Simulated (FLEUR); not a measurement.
# PdPt (R-3m) in FLEUR: a series of runs

The runs below take PdPt through band structure, equation of state, with r2SCAN.

Program: FLEUR MaX-R8.1 (later development tree). These are calculated values, not measurements. Logs are shortened: lines on timing, memory, paths and dates and some standing lists are left out, and cuts for length are marked.

## Step 1: The crystal as given

It takes space group R-3m (No. 166, trigonal). The conventional cell has a = 2.767 Å, b = 2.767 Å, c = 13.681 Å, α = 90.00°, β = 90.00°, γ = 120.00°. Pt (site symmetry -3m) has 6 Pt at 2.77 Å and 6 Pd at 2.78 Å as nearest neighbours. Pd (site symmetry -3m) has 6 Pd at 2.77 Å and 6 Pt at 2.78 Å as nearest neighbours.

The cell comes from a database or a generator and needn't be the stable form of this composition.

## Step 2: Band structure, r2SCAN

inp.xml reads:

```xml
<?xml version="1.0" encoding="UTF-8" standalone="no"?>
<fleurInput fleurInputVersion="0.39">
   <comment>
      PdPt                                                                                                
   </comment>
   <calculationSetup>
      <cutoffs Kmax="4.1" Gmax="12.7" GmaxXC="12.7" numbands="0"/>
      <scfLoop itmax="80" minDistance="0.0001" maxIterBroyd="30" imix="Anderson" alpha="0.05" precondParam="0.0" spinf="2.0" sdNocoIR="T"/>
      <coreElectrons ctail="F" frcor="F" kcrel="0" coretail_lmax="0"/>
      <xcFunctional name="LibXC" relativisticCorrections="F">
         <LibXCName exchange="mgga_x_r2scan" correlation="mgga_c_r2scan"/>
         <AuxGGA exchange="117" correlation="130"/>
      </xcFunctional>
      <magnetism jspins="1"/>
      <soc l_soc="F" theta="0.0" phi="0.0" spav="F"/>
      <expertModes spex="0" secvar="F"/>
      <geometryOptimization l_f="F" forcealpha="1.0" forcemix="BFGS" epsdisp="0.00001" epsforce="0.00001"/>
      <ldaU l_linMix="F" mixParam="0.05" spinf="1.0"/>
   </calculationSetup>
   <cell>
      <bzIntegration valenceElectrons="36.0" mode="hist" fermiSmearingEnergy="0.00183747">
         <kPointListSelection listName="default-1"/>
         <!-- k-points included here -->
         <xi:include xmlns:xi="http://www.w3.org/2001/XInclude" href="kpts.xml"> </xi:include>
[... 37 lines left out ...]
            <stateOccupation state="(4d5/2)" spinUp="2.700000" spinDown="2.700000"/>
         </electronConfig>
         <energyParameters s="5" p="5" d="4" f="4"/>
         <lo type="SCLO" l="0" n="4" eDeriv="0"/>
         <lo type="SCLO" l="1" n="4" eDeriv="0"/>
         <lo type="SCLO" l="1" n="4" eDeriv="1"/>
         <lo type="SCLO" l="2" n="4" eDeriv="2"/>
         <lo type="SCLO" l="3" n="4" eDeriv="2"/>
      </species>
   </atomSpecies>
   <atomGroups>
      <atomGroup species="Platinum (Pt)">
         <relPos label="                   1">1.000/2.000 1.000/2.000 1.000/2.000</relPos>
         <force calculate="T" relaxXYZ="TTT"/>
      </atomGroup>
      <atomGroup species="Palladium (Pd)">
         <relPos label="                   2">.0000000000 .0000000000 .0000000000</relPos>
         <force calculate="T" relaxXYZ="TTT"/>
      </atomGroup>
   </atomGroups>
   <output dos="F" band="F" slice="F">
      <checks vchk="F" cdinf="F"/>
      <bandDOS minEnergy="-.5*Htr" maxEnergy="0.5*Htr" sigma="0.015" storeEVData="T"/>
      <vacuumDOS vacdos="F" integ="F" star="F" nstars="0" locx1="0.0" locy1="0.0" locx2="0.0" locy2="0.0" nstm="0" tworkf="0.0"/>
      <unfoldingBand unfoldBand="F" supercellX="1" supercellY="1" supercellZ="1"/>
      <plotting iplot="0" polar="F">
         <plot TwoD="T" vec1="  1.0  0.0  0.0" vec2="  0.0  1.0  0.0" vec3="  0.0  0.0  1.0" zero="  0.0  0.0  0.0" file="plot"/>
      </plotting>
      <chargeDensitySlicing numkpt="0" minEigenval="0.0" maxEigenval="0.0" nnne="0" pallst="F"/>
      <specialOutput eonly="F"/>
      <moessbauerParams electricFieldGradient="T" isomerShift="T" coreHyperfine="T" valenceHyperfine="T"/>
      <magneticCircularDichroism mcd="F" energyLo="-10.0" energyUp="0.0"/>
   </output>
  <!-- We include the file relax.xml here to enable relaxations (see documentation) -->
  <xi:include xmlns:xi="http://www.w3.org/2001/XInclude" href="relax.xml"> <xi:fallback/> </xi:include>
</fleurInput>
```

crystal.txt reads:

```
PdPt
&input cartesian=F /
1.3834012978  0.7987071117  4.5603668681
-1.3834012978  0.7987071117  4.5603668681
0.0000000000  -1.5974142234  4.5603668681
1.8897261246
1.0 1.0 1.0

2
78 0.5000000000  0.5000000000  0.5000000000
46 0.0000000000  0.0000000000  0.0000000000

&kpt div1=11 div2=11 div3=11 gamma=T /
```

inp.xml (bands) reads:

```
<?xml version="1.0" encoding="UTF-8" standalone="no"?>
<fleurInput fleurInputVersion="0.39">
   <comment>
      PdPt                                                                                                
   </comment>
   <calculationSetup>
      <cutoffs Kmax="4.1" Gmax="12.7" GmaxXC="12.7" numbands="0"/>
      <scfLoop itmax="80" minDistance="0.0001" maxIterBroyd="30" imix="Anderson" alpha="0.05" precondParam="0.0" spinf="2.0" sdNocoIR="T"/>
      <coreElectrons ctail="F" frcor="F" kcrel="0" coretail_lmax="0"/>
      <xcFunctional name="LibXC" relativisticCorrections="F">
         <LibXCName exchange="mgga_x_r2scan" correlation="mgga_c_r2scan"/>
         <AuxGGA exchange="117" correlation="130"/>
      </xcFunctional>
      <magnetism jspins="1"/>
      <soc l_soc="F" theta="0.0" phi="0.0" spav="F"/>
      <expertModes spex="0" secvar="F"/>
      <geometryOptimization l_f="F" forcealpha="1.0" forcemix="BFGS" epsdisp="0.00001" epsforce="0.00001"/>
      <ldaU l_linMix="F" mixParam="0.05" spinf="1.0"/>
   </calculationSetup>
   <cell>
      <bzIntegration valenceElectrons="36.0" mode="hist" fermiSmearingEnergy="0.00183747">
         <kPointListSelection listName="path-1"/>
         <!-- k-points included here -->
         <xi:include xmlns:xi="http://www.w3.org/2001/XInclude" href="kpts.xml"> </xi:include>
      </bzIntegration>
[... 37 lines left out ...]
         </electronConfig>
         <energyParameters s="5" p="5" d="4" f="4"/>
         <lo type="SCLO" l="0" n="4" eDeriv="0"/>
         <lo type="SCLO" l="1" n="4" eDeriv="0"/>
         <lo type="SCLO" l="1" n="4" eDeriv="1"/>
         <lo type="SCLO" l="2" n="4" eDeriv="2"/>
         <lo type="SCLO" l="3" n="4" eDeriv="2"/>
      </species>
   </atomSpecies>
   <atomGroups>
      <atomGroup species="Platinum (Pt)">
         <relPos label="                   1">1.000/2.000 1.000/2.000 1.000/2.000</relPos>
         <force calculate="T" relaxXYZ="TTT"/>
      </atomGroup>
      <atomGroup species="Palladium (Pd)">
         <relPos label="                   2">.0000000000 .0000000000 .0000000000</relPos>
         <force calculate="T" relaxXYZ="TTT"/>
      </atomGroup>
   </atomGroups>
   <output dos="F" band="T" slice="F">
      <checks vchk="F" cdinf="F"/>
      <bandDOS minEnergy="-.5*Htr" maxEnergy="0.5*Htr" sigma="0.015" storeEVData="T"/>
      <vacuumDOS vacdos="F" integ="F" star="F" nstars="0" locx1="0.0" locy1="0.0" locx2="0.0" locy2="0.0" nstm="0" tworkf="0.0"/>
      <unfoldingBand unfoldBand="F" supercellX="1" supercellY="1" supercellZ="1"/>
      <plotting iplot="0" polar="F">
         <plot TwoD="T" vec1="  1.0  0.0  0.0" vec2="  0.0  1.0  0.0" vec3="  0.0  0.0  1.0" zero="  0.0  0.0  0.0" file="plot"/>
      </plotting>
      <chargeDensitySlicing numkpt="0" minEigenval="0.0" maxEigenval="0.0" nnne="0" pallst="F"/>
      <specialOutput eonly="F"/>
      <moessbauerParams electricFieldGradient="T" isomerShift="T" coreHyperfine="T" valenceHyperfine="T"/>
      <magneticCircularDichroism mcd="F" energyLo="-10.0" energyUp="0.0"/>
   </output>
  <!-- We include the file relax.xml here to enable relaxations (see documentation) -->
  <xi:include xmlns:xi="http://www.w3.org/2001/XInclude" href="relax.xml"> <xi:fallback/> </xi:include>
</fleurInput>
```

Potentials or basis: all-electron, FLAPW.

Run with:

```
inpgen -f crystal.txt -profile fastHighL
# inp.xml edited to the form shown
fleur_MPI
fleur_MPI   # second run, on inp.xml (bands)
```

Output:

```text
Welcome to FLEUR        (www.flapw.de)
      MaX-Release 8.1          (www.max-centre.eu)
 func_ids         498         497         498         497
 MetaGGA potential functional detected - V_tau will be computed
 Auxiliary Potential for radial basis: exchange=         117  correlation=         130
The functional 'Re-regularized SCAN exchange by Furness et al' is an exchange functional, it belongs to the 'MGGA' family and is defined in the reference(s):
[1] J. W. Furness, A. D. Kaplan, J. Ning, J. P. Perdew, and J. Sun.,  J. Phys. Chem. Lett. 11, 8208-8215 (2020)
[2] J. W. Furness, A. D. Kaplan, J. Ning, J. P. Perdew, and J. Sun.,  J. Phys. Chem. Lett. 11, 9248-9248 (2020)
The functional 'Re-regularized SCAN correlation by Furness et al' is a correlation functional, it belongs to the 'MGGA' family and is defined in the reference(s):
[1] J. W. Furness, A. D. Kaplan, J. Ning, J. P. Perdew, and J. Sun.,  J. Phys. Chem. Lett. 11, 8208-8215 (2020)
[2] J. W. Furness, A. D. Kaplan, J. Ning, J. P. Perdew, and J. Sun.,  J. Phys. Chem. Lett. 11, 9248-9248 (2020)
 Using same functional for VXC and EXC

 ========== k-point set info ==========
 Selected k-point list: default-1
 k-point list type: mesh
 11 x 11 x 11
 Number of k points: 146

 ------------Calculation Setup---------------------------
 Number of MPI-tasks      :            1
 Number of PE/node        :            1
 Number of OMP-threads    :            1
 Most efficient MPI parallelization for:
           1           2          73         146
 Additional eigenvalue parallelization possible
 Number of basis functions:          320
 Approximate size of matrices (H+S) per k-point:         0.002 GB
 --------------------------------------------------------
The functional 'Hammer, Hansen, and Norskov' is an exchange functional, it belongs to the 'GGA' family and is defined in the reference(s):
[1] B. Hammer, L. B. Hansen, and J. K. Nørskov.,  Phys. Rev. B 59, 7413 (1999)
The functional 'Perdew, Burke & Ernzerhof' is a correlation functional, it belongs to the 'GGA' family and is defined in the reference(s):
[1] J. P. Perdew, K. Burke, and M. Ernzerhof.,  Phys. Rev. Lett. 77, 3865 (1996)
[2] J. P. Perdew, K. Burke, and M. Ernzerhof.,  Phys. Rev. Lett. 78, 1396 (1997)
 Using same functional for VXC and EXC
 Using auxiliary GGA potential for the first iteration of MetaGGA calculation.
 Reset of history
 Reset of history
 Iteration:     1   Distance:      55.18702194 me/bohr^3
The functional 'Hammer, Hansen, and Norskov' is an exchange functional, it belongs to the 'GGA' family and is defined in the reference(s):
[1] B. Hammer, L. B. Hansen, and J. K. Nørskov.,  Phys. Rev. B 59, 7413 (1999)
The functional 'Perdew, Burke & Ernzerhof' is a correlation functional, it belongs to the 'GGA' family and is defined in the reference(s):
[1] J. P. Perdew, K. Burke, and M. Ernzerhof.,  Phys. Rev. Lett. 77, 3865 (1996)
[2] J. P. Perdew, K. Burke, and M. Ernzerhof.,  Phys. Rev. Lett. 78, 1396 (1997)
 Using same functional for VXC and EXC
 Iteration:     2   Distance:      51.29182076 me/bohr^3
The functional 'Hammer, Hansen, and Norskov' is an exchange functional, it belongs to the 'GGA' family and is defined in the reference(s):
[1] B. Hammer, L. B. Hansen, and J. K. Nørskov.,  Phys. Rev. B 59, 7413 (1999)
The functional 'Perdew, Burke & Ernzerhof' is a correlation functional, it belongs to the 'GGA' family and is defined in the reference(s):
[1] J. P. Perdew, K. Burke, and M. Ernzerhof.,  Phys. Rev. Lett. 77, 3865 (1996)
[2] J. P. Perdew, K. Burke, and M. Ernzerhof.,  Phys. Rev. Lett. 78, 1396 (1997)
 Using same functional for VXC and EXC
 Iteration:     3   Distance:      48.60662145 me/bohr^3
The functional 'Hammer, Hansen, and Norskov' is an exchange functional, it belongs to the 'GGA' family and is defined in the reference(s):
[1] B. Hammer, L. B. Hansen, and J. K. Nørskov.,  Phys. Rev. B 59, 7413 (1999)
The functional 'Perdew, Burke & Ernzerhof' is a correlation functional, it belongs to the 'GGA' family and is defined in the reference(s):
[1] J. P. Perdew, K. Burke, and M. Ernzerhof.,  Phys. Rev. Lett. 77, 3865 (1996)
[2] J. P. Perdew, K. Burke, and M. Ernzerhof.,  Phys. Rev. Lett. 78, 1396 (1997)
 Using same functional for VXC and EXC
 Iteration:     4   Distance:      17.78740026 me/bohr^3
The functional 'Hammer, Hansen, and Norskov' is an exchange functional, it belongs to the 'GGA' family and is defined in the reference(s):
[1] B. Hammer, L. B. Hansen, and J. K. Nørskov.,  Phys. Rev. B 59, 7413 (1999)
The functional 'Perdew, Burke & Ernzerhof' is a correlation functional, it belongs to the 'GGA' family and is defined in the reference(s):
[1] J. P. Perdew, K. Burke, and M. Ernzerhof.,  Phys. Rev. Lett. 77, 3865 (1996)
[2] J. P. Perdew, K. Burke, and M. Ernzerhof.,  Phys. Rev. Lett. 78, 1396 (1997)
 Using same functional for VXC and EXC
 Iteration:     5   Distance:      10.09094238 me/bohr^3
The functional 'Hammer, Hansen, and Norskov' is an exchange functional, it belongs to the 'GGA' family and is defined in the reference(s):
[1] B. Hammer, L. B. Hansen, and J. K. Nørskov.,  Phys. Rev. B 59, 7413 (1999)
The functional 'Perdew, Burke & Ernzerhof' is a correlation functional, it belongs to the 'GGA' family and is defined in the reference(s):
[1] J. P. Perdew, K. Burke, and M. Ernzerhof.,  Phys. Rev. Lett. 77, 3865 (1996)
[2] J. P. Perdew, K. Burke, and M. Ernzerhof.,  Phys. Rev. Lett. 78, 1396 (1997)
 Using same functional for VXC and EXC
 Iteration:     6   Distance:       7.08279654 me/bohr^3
The functional 'Hammer, Hansen, and Norskov' is an exchange functional, it belongs to the 'GGA' family and is defined in the reference(s):
[1] B. Hammer, L. B. Hansen, and J. K. Nørskov.,  Phys. Rev. B 59, 7413 (1999)
The functional 'Perdew, Burke & Ernzerhof' is a correlation functional, it belongs to the 'GGA' family and is defined in the reference(s):
[1] J. P. Perdew, K. Burke, and M. Ernzerhof.,  Phys. Rev. Lett. 77, 3865 (1996)
[2] J. P. Perdew, K. Burke, and M. Ernzerhof.,  Phys. Rev. Lett. 78, 1396 (1997)
 Using same functional for VXC and EXC
[... 54 lines left out ...]
[2] J. P. Perdew, K. Burke, and M. Ernzerhof.,  Phys. Rev. Lett. 78, 1396 (1997)
 Using same functional for VXC and EXC
 Iteration:    15   Distance:       0.00553849 me/bohr^3
The functional 'Hammer, Hansen, and Norskov' is an exchange functional, it belongs to the 'GGA' family and is defined in the reference(s):
[1] B. Hammer, L. B. Hansen, and J. K. Nørskov.,  Phys. Rev. B 59, 7413 (1999)
The functional 'Perdew, Burke & Ernzerhof' is a correlation functional, it belongs to the 'GGA' family and is defined in the reference(s):
[1] J. P. Perdew, K. Burke, and M. Ernzerhof.,  Phys. Rev. Lett. 77, 3865 (1996)
[2] J. P. Perdew, K. Burke, and M. Ernzerhof.,  Phys. Rev. Lett. 78, 1396 (1997)
 Using same functional for VXC and EXC
 Iteration:    16   Distance:       0.00034365 me/bohr^3
The functional 'Hammer, Hansen, and Norskov' is an exchange functional, it belongs to the 'GGA' family and is defined in the reference(s):
[1] B. Hammer, L. B. Hansen, and J. K. Nørskov.,  Phys. Rev. B 59, 7413 (1999)
The functional 'Perdew, Burke & Ernzerhof' is a correlation functional, it belongs to the 'GGA' family and is defined in the reference(s):
[1] J. P. Perdew, K. Burke, and M. Ernzerhof.,  Phys. Rev. Lett. 77, 3865 (1996)
[2] J. P. Perdew, K. Burke, and M. Ernzerhof.,  Phys. Rev. Lett. 78, 1396 (1997)
 Using same functional for VXC and EXC
 Iteration:    17   Distance:       0.00043613 me/bohr^3
The functional 'Hammer, Hansen, and Norskov' is an exchange functional, it belongs to the 'GGA' family and is defined in the reference(s):
[1] B. Hammer, L. B. Hansen, and J. K. Nørskov.,  Phys. Rev. B 59, 7413 (1999)
The functional 'Perdew, Burke & Ernzerhof' is a correlation functional, it belongs to the 'GGA' family and is defined in the reference(s):
[1] J. P. Perdew, K. Burke, and M. Ernzerhof.,  Phys. Rev. Lett. 77, 3865 (1996)
[2] J. P. Perdew, K. Burke, and M. Ernzerhof.,  Phys. Rev. Lett. 78, 1396 (1997)
 Using same functional for VXC and EXC
 Iteration:    18   Distance:       0.00015914 me/bohr^3
The functional 'Hammer, Hansen, and Norskov' is an exchange functional, it belongs to the 'GGA' family and is defined in the reference(s):
[1] B. Hammer, L. B. Hansen, and J. K. Nørskov.,  Phys. Rev. B 59, 7413 (1999)
The functional 'Perdew, Burke & Ernzerhof' is a correlation functional, it belongs to the 'GGA' family and is defined in the reference(s):
[1] J. P. Perdew, K. Burke, and M. Ernzerhof.,  Phys. Rev. Lett. 77, 3865 (1996)
[2] J. P. Perdew, K. Burke, and M. Ernzerhof.,  Phys. Rev. Lett. 78, 1396 (1997)
 Using same functional for VXC and EXC
 Iteration:    19   Distance:       0.00003814 me/bohr^3

 ********************************************************************
 Run finished successfully
 Stop message:
   all done
 ********************************************************************
```

It took 2.7 min on 1 thread of Intel Xeon 6975P-C (Granite Rapids), shared host; peak memory 0.11 GiB.

What came out:

* Free energy: -639256.2054 eV
* Band gap along the path: none (metal or under the smearing width)
* Valence electrons inside the program's atomic spheres: Pt 16.22; Pd 16.68 (radii Pt 2.42, Pd 2.42 bohr)

Levels at the corners of the path, in eV from the Fermi level:
```
point  band 15  band 16  band 17  band 18  band 19  band 20  band 21  band 22
    Γ    -3.06    -1.45    -1.45     0.01     0.01     0.52     6.86    15.89
    L    -1.92    -1.81    -0.04     0.42     3.18     3.97     8.77     8.86
   B1    -1.77    -1.77    -0.29    -0.10     5.69     6.49     6.84     8.00
    B    -1.77    -1.77    -0.29    -0.10     5.69     6.49     6.84     8.00
    Z    -2.67    -2.67    -1.27    -1.27    -1.18    -1.18    13.96    14.94
    Γ    -3.06    -1.45    -1.45     0.01     0.01     0.52     6.86    15.89
    X    -1.92    -1.54    -0.45    -0.11     5.49     6.29     7.41     8.79
    Q    -1.92    -1.54    -0.45    -0.11     5.49     6.29     7.41     8.79
    F    -0.06     0.07     0.46     0.53     0.58     2.94     6.64    10.74
   P1    -0.29    -0.28    -0.08     0.41     1.91     2.79     6.72    11.60
    Z    -2.67    -2.67    -1.27    -1.27    -1.18    -1.18    13.96    14.94
    L    -1.92    -1.81    -0.04     0.42     3.18     3.97     8.77     8.86
    P    -0.29    -0.28    -0.08     0.41     1.91     2.79     6.72    11.60
```

Core levels (eV from the Fermi level):
```
atom                                                                                                                                                                                                                                     levels
1 Pt  1s1/2 -78314.4, 2s1/2 -13744.0, 2p1/2 -13169.7, 2p3/2 -11440.6, 3s1/2 -3225.4, 3p1/2 -2968.2, 3p3/2 -2588.1, 4s1/2 -690.3, 3d3/2 -2161.3, 3d5/2 -2079.3, 4p1/2 -581.3, 4p3/2 -490.8, 4d3/2 -312.6, 4d5/2 -295.8, 4f5/2 -68.2, 4f7/2 -64.7
2 Pd                                                                                                          1s1/2 -24153.0, 2s1/2 -3524.5, 2p1/2 -3268.6, 2p3/2 -3109.2, 3s1/2 -634.4, 3p1/2 -533.5, 3p3/2 -505.7, 3d3/2 -327.2, 3d5/2 -321.7
```

Caveat: the meta-GGA is that of a development version, with a GGA for the radial functions and cores and without core tails; spin-orbit coupling is left out, which moves the levels of the heavy elements.

(Part 1 of 2 ends here.)
